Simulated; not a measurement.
The calculation used DFT PBE, scalar-relativistic, plane waves, PAW. All cells share a 420 eV cutoff and Γ-centred k meshes spaced at most 0.3 Å⁻¹ (0.19 for metals, 2π included).

Temperature and zero-point effects are left out. Larger cells and other orderings weren't all tried, so the list isn't exhaustive. The k mesh leaves about 4 meV/atom of noise in metals. Spin–orbit coupling is left out. No run is spin-polarised.

Q: Order these relaxed structures of PtPb by energy, lowest first, with the energy over the lowest of them.
A.

Space group P6_3/mmc (No. 194). a = 4.816 Å, b = 4.816 Å, c = 5.575 Å, α = 90.00°, β = 90.00°, γ = 120.00°
```csv
atom,site,symmetry,x,y,z
Pt,2d,-6m2,0.3333,0.6667,0.7500
Pb,2c,-6m2,0.3333,0.6667,0.2500
```

B.

Space group P6_3/mmc (No. 194). a = 3.844 Å, b = 3.844 Å, c = 7.333 Å, α = 90.00°, β = 90.00°, γ = 120.00°
| atom | site | symmetry | x | y | z |
| --- | --- | --- | --- | --- | --- |
| Pt | 2c | -6m2 | 0.3333 | 0.6667 | 0.2500 |
| Pb | 2a | -3m. | 0.0000 | 0.0000 | 0.0000 |

A: B (0 meV/atom), A (26 meV/atom).

Time and hardware: 6 of the runs behind this (PBE cell relaxation) took 30 s to 1.8 min of wall time each (median 57 s), on 1 to 4 threads of various Arm Neoverse and Intel Xeon processors (where recorded). Some hosts were shared with other jobs. The program was a development build.
